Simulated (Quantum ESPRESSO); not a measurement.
The system is ZrH.

```
Zr H
1.0
     3.24279    0.00000    0.00000
     0.00000    3.24279    0.00000
     0.00000    0.00000    4.94800
Zr H
2 2
Direct
  0.50000 0.00000 0.50000
  0.00000 0.50000 0.00000
  0.00000 0.00000 0.25000
  0.00000 0.00000 0.75000
```

```yaml
Program: Quantum ESPRESSO 7.5
Task: single point
Functional: PBE
Potentials_or_basis: SSSP 1.3 efficiency PBE
Cutoff: 816 eV
Density_cutoff: 6531 eV
k_mesh: 8 × 8 × 6
Occupations: fermi-dirac, width 0.05 eV
Spin: no spin polarisation
```

On this cell: pressure 0.9 GPa; largest force under 0.003 eV/Å; band gap on the k mesh none (metal or under the smearing width).

The same run follows on a disturbed copy (atoms moved at random, drawn with an rms of 0.05 Å):

```
Zr H
1.0
     3.24279    0.00000    0.00000
     0.00000    3.24279    0.00000
     0.00000    0.00000    4.94800
Zr H
2 2
Direct
  0.50701 0.00800 0.49133
  0.99378 0.48018 0.99715
  0.99564 0.99883 0.26021
  0.98597 0.99454 0.75378
```

Q: What does the disturbed cell give?

A: The energy (extrapolated to zero smearing) moves by +14.4 meV/atom; pressure 1.3 GPa; largest force 0.726 eV/Å; band gap on the k mesh none (metal or under the smearing width).

Forces on the atoms (eV/Å):
```
Zr  -0.501 -0.237  0.468
Zr   0.062  0.561  0.180
H    0.196 -0.162 -0.430
H    0.243 -0.163 -0.219
```

Stress tensor (GPa, compression positive):
```
1.48 0.01 0.10
0.01 0.16 0.13
0.10 0.13 2.33
```

Run times: of two timed runs behind this (PBE single point; inputs of 4 atoms), the shorter took 39 s of wall time and the longer 1.9 min, on one thread of Arm Neoverse V2. Launch command of the longer: `OMP_NUM_THREADS=1 pw.x -in pw.in > pw.out`. The hosts were shared with other jobs, which can slow a run.
